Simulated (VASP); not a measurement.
# Fe (Fm-3m) in VASP: reference runs

Reference runs on Fe: the cell as given and a disturbed copy.

All numbers are computed with VASP 6.6.1; they aren't measurements. Logs are shortened: lines on timing, memory, paths and dates and some standing lists are left out, and cuts for length are marked.

### Step 1. The crystal as given

Symmetry: Fm-3m, No. 225, cubic system. The conventional cell has a = 3.656 Å, b = 3.656 Å, c = 3.656 Å, α = 90.00°, β = 90.00°, γ = 90.00°. Around Fe (site symmetry m-3m) lie 12 Fe at 2.58 Å.

This isn't the form of Fe at room conditions, which is bcc.

### Step 2. Single point, PBE, collinear spin, ferromagnetic start

INCAR

```
SYSTEM = Fe
PREC = Accurate
ENCUT = 520
EDIFF = 1E-7
ISMEAR = -1
SIGMA = 0.05
LREAL = .FALSE.
LASPH = .TRUE.
NELM = 120
ALGO = Normal
ISIF = 2
LWAVE = .FALSE.
LCHARG = .FALSE.
ISPIN = 2
MAGMOM = 3
LORBIT = 11
LMAXMIX = 4
GGA = PE
NBANDS = 14
```

KPOINTS

```
regular mesh
0
G
  12 12 12
  0 0 0
```

POSCAR

```
Fe
1.0
    0.0000000000      1.8277755852      1.8277755852
    1.8277755852      0.0000000000      1.8277755852
    1.8277755852      1.8277755852      0.0000000000
Fe
1
Direct
    0.0000000000      0.0000000000      0.0000000000
```

Potentials or basis: VASP PAW PBE potentials, release 64 (Fe).

The run is started by

```console
> cat potpaw_PBE.64/Fe/POTCAR > POTCAR
> mpirun -np 1 vasp_std > vasp.out
```

OUTCAR:

```text
SYSTEM = Fe
   PREC = Accurate
   ENCUT = 520
   EDIFF = 1E-7
   ISMEAR = -1
   LREAL = .FALSE.
   LASPH = .TRUE.
   NELM = 120
   ISIF = 2
   ISPIN = 2
   LORBIT = 11
   GGA = PE

 ion  position               nearest neighbor table
   1  0.000  0.000  0.000-

  LATTYP: Found a face centered cubic cell.
 ALAT       =     3.6555511704

  Lattice vectors:

 A1 = (   0.0000000000,   1.8277755852,   1.8277755852)
 A2 = (   1.8277755852,   0.0000000000,   1.8277755852)
 A3 = (   1.8277755852,   1.8277755852,   0.0000000000)

Analysis of symmetry for initial positions (statically):
=====================================================================
 Subroutine PRICEL returns:
 Original cell was already a primitive cell.

 Routine SETGRP: Setting up the symmetry group for a
 face centered cubic supercell.

 Subroutine GETGRP returns: Found 48 space group operations
 (whereof 48 operations were pure point group operations)
 out of a pool of 48 trial point group operations.

The static configuration has the point symmetry O_h .

Analysis of symmetry for dynamics (positions and initial velocities):
=====================================================================
 Subroutine PRICEL returns:
 Original cell was already a primitive cell.

 Routine SETGRP: Setting up the symmetry group for a
 face centered cubic supercell.

 Subroutine GETGRP returns: Found 48 space group operations
 (whereof 48 operations were pure point group operations)
 out of a pool of 48 trial point group operations.

The dynamic configuration has the point symmetry O_h .

Analysis of structural, dynamic, and magnetic symmetry:
=====================================================================
 Subroutine PRICEL returns:
 Original cell was already a primitive cell.

 Routine SETGRP: Setting up the symmetry group for a
 face centered cubic supercell.

 Subroutine GETGRP returns: Found 48 space group operations
 (whereof 48 operations were pure point group operations)
 out of a pool of 48 trial point group operations.

The overall configuration has the point symmetry O_h .

 Subroutine INISYM returns: Found 48 space group operations
 (whereof 48 operations are pure point group operations),
 and found     1 'primitive' translations

----------------------------------------------------------------------------------------

                                     Primitive cell

  volume of cell :      12.2123

  direct lattice vectors                    reciprocal lattice vectors
     0.000000000  1.827775585  1.827775585    -0.273556559  0.273556559  0.273556559
     1.827775585  0.000000000  1.827775585     0.273556559 -0.273556559  0.273556559
     1.827775585  1.827775585  0.000000000     0.273556559  0.273556559 -0.273556559

  length of vectors
     2.584865022  2.584865022  2.584865022     0.473813859  0.473813859  0.473813859

  position of ions in fractional coordinates (direct lattice)
     0.000000000  0.000000000  0.000000000

  ion indices of the primitive-cell ions
   primitive index   ion index
                 1           1

----------------------------------------------------------------------------------------

 KPOINTS: regular mesh

Automatic generation of k-mesh.
 Grid dimensions read from file:
 generate k-points for:   12   12   12

 Generating k-lattice:

  Cartesian coordinates                     Fractional coordinates (reciprocal lattice)
    -0.022796380  0.022796380  0.022796380     0.083333333  0.000000000  0.000000000
     0.022796380 -0.022796380  0.022796380     0.000000000  0.083333333  0.000000000
     0.022796380  0.022796380 -0.022796380     0.000000000  0.000000000  0.083333333

  Length of vectors
     0.039484488  0.039484488  0.039484488

  Shift w.r.t. Gamma in fractional coordinates (k-lattice)
     0.000000000  0.000000000  0.000000000

 Subroutine IBZKPT returns following result:
 ===========================================

 Found     72 irreducible k-points:

 Following reciprocal coordinates:
            Coordinates               Weight
  0.000000  0.000000  0.000000      1.000000
  0.083333  0.000000  0.000000      8.000000
  0.166667  0.000000  0.000000      8.000000
  0.250000  0.000000  0.000000      8.000000
  0.333333  0.000000  0.000000      8.000000
  0.416667  0.000000  0.000000      8.000000
[... 42 lines left out ...]
  0.333333  0.250000  0.083333     24.000000
  0.416667  0.250000  0.083333     48.000000
 [... further k-points ...]
   k-points           NKPTS =     72   k-points in BZ     NKDIM =     72   number of bands    NBANDS=     14
   number of dos      NEDOS =    301   number of ions     NIONS =      1
   total plane-waves  NPLWV =   8000
   dimension x,y,z NGX =    20 NGY =   20 NGZ =   20
   dimension x,y,z NGXF=    40 NGYF=   40 NGZF=   40
   ions per type =               1
   NGX,Y,Z   is equivalent  to a cutoff of  12.86, 12.86, 12.86 a.u.
   NGXF,Y,Z  is equivalent  to a cutoff of  25.73, 25.73, 25.73 a.u.
 SYSTEM =  Fe
   PREC   = accura    normal or accurate (medium, high low for compatibility)
   ISTART =      0    job   : 0-new  1-cont  2-samecut
   ICHARG =      2    charge: 1-file 2-atom 10-const
   ISPIN  =      2    spin polarized calculation?
   LNONCOLLINEAR =      F non collinear calculations
   LSORBIT =      F    spin-orbit coupling
   LASPH  =      T    aspherical Exc in radial PAW
   ENCUT  =  520.0 eV  38.22 Ry    6.18 a.u.   4.81  4.81  4.81*2*pi/ulx,y,z
   NELM   =    120;   NELMIN=  2; NELMDL= -5     # of ELM steps
   EDIFF  = 0.1E-06   stopping-criterion for ELM
   LREAL  =      F    real-space projection
   EDIFFG = 0.1E-05   stopping-criterion for IOM
   NSW    =      0    number of steps for IOM
   IBRION =     -1    ionic relax: 0-MD 1-quasi-New 2-CG
   NFREE  =      0    steps in history (QN), initial steepest desc. (CG)
   ISIF   =      2    stress and relaxation
   ISYM   =      2    0-nonsym 1-usesym 2-fastsym
   POTIM  = 0.5000    time-step for ionic-motion
   TEBEG  =    0.0;   TEEND  =   0.0 temperature during run
   PSTRESS=    0.0 pullay stress
   NELECT =       8.0000    total number of electrons
   NUPDOWN=      -1.0000    fix difference up-down
   EMIN   =  10.00;   EMAX   =-10.00  energy-range for DOS
   EFERMI =   0.00;   METHOD = LEGACY
   ISMEAR =    -1;   SIGMA  =   0.05  broadening in eV -4-tet -1-fermi 0-gaus
   EFERMI_NEDOS =   21; number of points for ismear=-14 and -15
   IALGO  =     38    algorithm
   IMIX   =      4    mixing-type and parameters
     AMIX     =   0.40;   BMIX     =  1.00
     AMIX_MAG =   1.60;   BMIX_MAG =  1.00
  volume/ion in A,a.u.               =      12.21        82.41
  Fermi-wavevector in a.u.,A,eV,Ry     =   1.421800  2.686813 27.504399  2.021516
  Thomas-Fermi vector in A             =   2.542572
   LORBIT       =     11    0 simple, 1 ext, 2 COOP (PROOUT), +10 PAW based schemes
   GGA     = PE    functional components
   LHFCALC =     F    Hartree Fock is set to
   AEXX    =    0.0000 exact exchange contribution
   IVDW    =     0    specifies the selected vdW correction
   LEPSILON=     F    determine dielectric tensor
   LRPA    =     F    only Hartree local field effects (RPA)
 spin polarized calculation
  energy-cutoff  :      520.00
  volume of cell :       12.21
 maximum number of plane-waves:       342
   NGX =  9   NGY =  9   NGZ =  9

 number of electron       8.0000006 magnetization       2.6112462

 Free energy of the ion-electron system (eV)
  ---------------------------------------------------
  ext. energy  EPLUGINS =         0.00000000
  ---------------------------------------------------
  free energy    TOTEN  =        -8.08544156 eV

  energy without entropy =       -8.07527875  energy(sigma->0) =       -8.08036016

 E-fermi :   5.3700     XC(G=0): -12.6983

 val. band max:        5.3688385115   @ k =   0.0833   0.0000   0.0000
 cond. band min:       5.3758028172   @ k =   0.4167   0.0000   0.0000
 fundamental gap:      0.0069643056
 Fermi energy:         5.3700153527

 spin component 1

 k-point     1 :       0.0000    0.0000    0.0000
  band No.  band energies     occupation
      1      -2.9436      1.00000
      2       2.9150      1.00000
      3       2.9150      1.00000
      4       2.9150      1.00000
      5       3.8589      1.00000
      6       3.8589      1.00000
      7      26.9940      0.00000
      8      30.9112      0.00000
      9      30.9112      0.00000
     10      30.9112      0.00000
     11      33.6451      0.00000
     12      33.6451      0.00000
     13      33.6451      0.00000
     14      36.3268      0.00000

 k-point     2 :       0.0833    0.0000    0.0000
  band No.  band energies     occupation
      1      -2.6875      1.00000
      2       2.8434      1.00000
      3       2.9767      1.00000
      4       2.9767      1.00000
      5       3.8346      1.00000
      6       3.8346      1.00000
      7      26.2149      0.00000
      8      28.6967      0.00000
      9      30.4515      0.00000
     10      30.4515      0.00000
     11      34.3487      0.00000
     12      34.3487      0.00000
     13      34.6166      0.00000
     14      38.4829      0.00000
[... 615 lines left out ...]
      1       1.5286      1.00000
      2       1.8100      1.00000
      3       2.7962      1.00000
      4       3.7506      1.00000
      5       4.5585      1.00000
      6      10.0820      0.00000
      7      12.6758      0.00000
      8      15.5509      0.00000
      9      23.0149      0.00000
     10      25.9520      0.00000
     11      39.1295      0.00000
     12      39.3015      0.00000
     13      39.5090      0.00000
     14      44.0683      0.00000

 k-point    40 :       0.4167    0.4167    0.0000
  band No.  band energies     occupation
      1       0.4990      1.00000
      2       1.1788      1.00000
      3       4.5645      1.00000
      4       4.8506      0.99997
      5       4.8506      0.99997
      6       6.3356      0.00000
      7      16.3548      0.00000
      8      19.7675      0.00000
      9      19.7675      0.00000
     10      24.1100      0.00000
     11      27.6644      0.00000
     12      46.0707      0.00000
     13      48.4799      0.00000
     14      48.4799      0.00000

 [... further k-points ...]

 spin component 2

 k-point     1 :       0.0000    0.0000    0.0000
  band No.  band energies     occupation
      1      -2.7048      1.00000
      2       5.2976      0.80983
      3       5.2976      0.80964
      4       5.2976      0.80963
      5       6.8695      0.00000
      6       6.8696      0.00000
      7      26.6079      0.00000
      8      31.3089      0.00000
      9      31.3089      0.00000
     10      31.3089      0.00000
     11      34.3793      0.00000
     12      34.3793      0.00000
     13      34.3793      0.00000
     14      35.6901      0.00000

 k-point     2 :       0.0833    0.0000    0.0000
  band No.  band energies     occupation
      1      -2.4473      1.00000
      2       5.1915      0.97261
      3       5.3688      0.50610
      4       5.3688      0.50588
      5       6.8336      0.00000
      6       6.8337      0.00000
      7      26.1636      0.00000
      8      28.8935      0.00000
      9      30.9693      0.00000
     10      30.9693      0.00000
     11      34.7358      0.00000
     12      34.9330      0.00000
     13      34.9330      0.00000
     14      38.4117      0.00000
[... 615 lines left out ...]
      1       3.3799      1.00000
      2       3.6420      1.00000
      3       4.6746      1.00000
      4       6.6480      0.00000
      5       7.2089      0.00000
      6      11.4606      0.00000
      7      13.7566      0.00000
      8      16.6986      0.00000
      9      23.7443      0.00000
     10      26.3897      0.00000
     11      39.5358      0.00000
     12      39.5701      0.00000
     13      39.8910      0.00000
     14      45.1130      0.00000

 k-point    40 :       0.4167    0.4167    0.0000
  band No.  band energies     occupation
      1       2.1560      1.00000
      2       3.1231      1.00000
      3       7.0395      0.00000
      4       7.5311      0.00000
      5       7.5311      0.00000
      6       7.6935      0.00000
      7      17.5658      0.00000
      8      20.2966      0.00000
      9      20.2966      0.00000
     10      24.8853      0.00000
     11      28.4617      0.00000
     12      46.5940      0.00000
     13      48.6208      0.00000
     14      48.6208      0.00000

 [... further k-points ...]

------------------------ aborting loop because EDIFF is reached ----------------------------------------

 total charge

# of ion       s       p       d       tot
------------------------------------------
    1        0.467   0.488   6.173   7.128

 magnetization (x)

# of ion       s       p       d       tot
------------------------------------------
    1       -0.016  -0.050   2.677   2.612

  FORCE on cell =-STRESS in cart. coord.  units (eV):
  Direction    XX          YY          ZZ          XY          YZ          ZX
  --------------------------------------------------------------------------------------
  -------------------------------------------------------------------------------------
  Total       -0.1776165     -0.1776165     -0.1776165      0.0000000     -0.0000000     -0.0000000
  in kB      -23.3021116    -23.3021116    -23.3021116      0.0000000     -0.0000000     -0.0000000
  external PRESSURE =     -23.3021116 kB  Pullay stress =       0.0000000 kB

 VOLUME and BASIS-vectors are now :
 -----------------------------------------------------------------------------
  energy-cutoff  :      520.00
  volume of cell :       12.21
      direct lattice vectors                 reciprocal lattice vectors
     0.000000000  1.827775585  1.827775585    -0.273556559  0.273556559  0.273556559
     1.827775585  0.000000000  1.827775585     0.273556559 -0.273556559  0.273556559
     1.827775585  1.827775585  0.000000000     0.273556559  0.273556559 -0.273556559

 POSITION                                       TOTAL-FORCE (eV/Angst)
 -----------------------------------------------------------------------------------
      0.00000      0.00000      0.00000         0.000000      0.000000      0.000000
 -----------------------------------------------------------------------------------
    total drift:                                0.000000     -0.000000      0.000000

  FREE ENERGIE OF THE ION-ELECTRON SYSTEM (eV)
  ---------------------------------------------------
  free  energy   TOTEN  =        -8.0854415560 eV

  energy  without entropy=       -8.0752787547  energy(sigma->0) =       -8.08036016

 total charge

# of ion       s       p       d       tot
------------------------------------------
    1        0.467   0.488   6.173   7.128

 magnetization (x)

# of ion       s       p       d       tot
------------------------------------------
    1       -0.016  -0.050   2.677   2.612
```

Wall time 28 s (1 thread of Intel Xeon Platinum 8488C (Sapphire Rapids), shared host); peak memory 0.14 GiB.

Results:

| Item | Value |
| --- | --- |
| Free energy | -8.0854 eV |
| Pressure | -2.3 GPa |
| Band gap on the k mesh | none (metal or under the smearing width) |
| Net moment | 2.61 μB per cell |
| Site moments | Fe +2.61 μB |
| Valence electrons inside the program's atomic spheres | Fe 7.13 |

### Step 3. Single point, PBE, collinear spin, ferromagnetic start (cell strained at random at fixed volume)

INCAR

```
PREC = Accurate
ENCUT = 520
EDIFF = 1E-7
ISMEAR = -1
SIGMA = 0.05
LREAL = False
LASPH = True
NELM = 100
ALGO = Normal
ISIF = 2
LWAVE = False
LCHARG = False
ISPIN = 2
MAGMOM = 3
LORBIT = 11
LMAXMIX = 4
GGA = PE
NBANDS = 14
```

KPOINTS

```
Automatic mesh
0
Gamma
  12 12 12
```

POSCAR

```
Fe
1.0
    0.0149510000      1.8582730000      1.8104460000
    1.7845030000      0.0349350000      1.7904620000
    1.8472470000      1.9010320000     -0.0278090000
Fe
1
Direct
   -0.0000030000     -0.0078960000     -0.0147710000
```

Potentials or basis: VASP PAW PBE potentials, release 64 (Fe).

The run is started by

```console
> cat potpaw_PBE.64/Fe/POTCAR > POTCAR
> mpirun -np 1 vasp_std > vasp.out
```

It took 4.4 min on 1 thread of Intel Xeon Platinum 8488C (Sapphire Rapids), shared host; peak memory 0.32 GiB.

Results (log left out):

* Free energy: -8.0887 eV
* Pressure: -3.3 GPa
* Band gap on the k mesh: none (metal or under the smearing width)
* Net moment: 2.56 μB per cell
* Site moments: Fe +2.56 μB
* Valence electrons inside the program's atomic spheres: Fe 7.13

Stress tensor (GPa, compression positive):
```
-4.71 -0.31  0.48
-0.31 -1.26  0.62
 0.48  0.62 -3.97
```

Levels at points of the mesh, in eV from the Fermi level:
Spin up:
| k point | band 2 | band 3 | band 4 | band 5 | band 6 | band 7 | band 8 | band 9 |
| --- | --- | --- | --- | --- | --- | --- | --- | --- |
| (0.00, 0.00, 0.00) | -2.54 | -2.38 | -2.22 | -1.49 | -1.35 | 21.49 | 24.58 | 25.74 |
| (0.50, 0.00, 0.00) | -2.75 | -2.35 | -0.56 | -0.43 | -0.01 | 6.03 | 19.81 | 22.59 |
| (0.00, 0.50, 0.00) | -2.71 | -2.50 | -0.54 | -0.32 | 0.24 | 6.33 | 19.79 | 22.23 |
| (0.50, 0.50, 0.00) | -4.25 | -0.68 | -0.34 | -0.11 | 2.64 | 9.28 | 12.83 | 14.75 |
| (0.00, 0.00, 0.50) | -2.58 | -2.35 | -0.68 | -0.55 | -0.47 | 5.44 | 20.70 | 23.48 |
| (0.50, 0.00, 0.50) | -4.18 | -0.72 | -0.29 | -0.23 | 2.08 | 8.67 | 13.74 | 14.97 |
| (0.00, 0.50, 0.50) | -4.25 | -0.72 | -0.27 | -0.12 | 2.73 | 9.37 | 13.62 | 13.78 |
| (0.50, 0.50, 0.50) | -2.64 | -2.40 | -0.69 | -0.41 | -0.16 | 5.84 | 20.37 | 23.03 |
Spin down:
```csv
k point,band 1,band 2,band 3,band 4,band 5,band 6,band 7,band 8
"(0.00, 0.00, 0.00)",-8.02,-0.36,-0.05,0.26,1.41,1.70,21.18,24.94
"(0.50, 0.00, 0.00)",-3.33,-0.39,0.12,0.37,2.21,2.38,7.67,19.59
"(0.00, 0.50, 0.00)",-3.27,-0.22,0.16,0.36,2.21,2.36,7.98,19.48
"(0.50, 0.50, 0.00)",-3.06,-2.35,2.37,2.39,2.50,2.87,10.78,13.26
"(0.00, 0.00, 0.50)",-3.47,-0.33,-0.22,0.25,2.27,2.37,7.07,20.38
"(0.50, 0.00, 0.50)",-3.13,-2.35,2.30,2.40,2.44,2.51,10.18,14.22
"(0.00, 0.50, 0.50)",-3.05,-2.34,2.33,2.42,2.47,2.96,10.88,14.06
"(0.50, 0.50, 0.50)",-3.37,-0.21,-0.03,0.21,2.18,2.41,7.47,20.03
```
